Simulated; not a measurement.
Crystal: ScF3.

```
Sc F
1.0
     4.01245    0.00000    0.00000
     0.00000    4.01245    0.00000
     0.00000    0.00000    4.01245
Sc F
1 3
Direct
  0.00000 0.00000 0.00000
  0.00000 0.00000 0.50000
  0.00000 0.50000 0.00000
  0.50000 0.00000 0.00000
```

| Quantity | Value |
| --- | --- |
| Program | unnamed code |
| Task | single point |
| Functional | PBE |
| Potentials or basis | all-electron LAPW, scalar-relativistic |
| Cutoff | 384 eV (chosen from the basis error) |
| Basis error allowed | 0.001 eV/atom |
| k mesh | 7 × 7 × 7 |
| Occupations | fermi-dirac, width 0.05 eV |
| Spin | no spin polarisation |

On this cell: pressure 3.7 GPa; largest force zero by symmetry; band gap on the k mesh 6.37 eV, indirect (least direct gap 6.87 eV).

The same run follows on a disturbed copy (atoms moved at random, drawn with an rms of 0.05 Å):

```
Sc F
1.0
     4.01245    0.00000    0.00000
     0.00000    4.01245    0.00000
     0.00000    0.00000    4.01245
Sc F
1 3
Direct
  0.99737 0.99597 0.00862
  0.00060 0.00148 0.51843
  0.01268 0.51267 0.00044
  0.49794 0.00562 0.99442
```

**Question.** What does the disturbed cell give?

**Answer.** The energy moves by +11.5 meV/atom; pressure 4.1 GPa; largest force 0.777 eV/Å; band gap on the k mesh 6.40 eV, indirect (least direct gap 6.90 eV).

Forces on the atoms (eV/Å):
```
Sc   0.018  0.631  0.363
F   -0.040  0.074 -0.665
F   -0.082 -0.760  0.137
F    0.104  0.056  0.164
```

Stress tensor (GPa, compression positive):
```
 3.67 -0.06  0.00
-0.06  4.53 -0.03
 0.00 -0.03  4.01
```

Caveats: an odd mesh through Γ misses points on the zone boundary, where band edges often lie.

The runs don't all hold the same shells in valence.

Time and hardware: of two timed runs behind this (PBE single point; inputs of 4 atoms), the shorter took 15 s of wall time and the longer 3.4 min, on 2 threads of Intel Xeon at 2.5 GHz (Skylake/Cascade Lake). Launch command: `dft run input.yaml --threads 2 --pin off --max-ram 6144MiB --backend cpu --events-out ev --progress --plain --runs-dir out`. The hosts were shared, so the times are rough. The program was a development build.
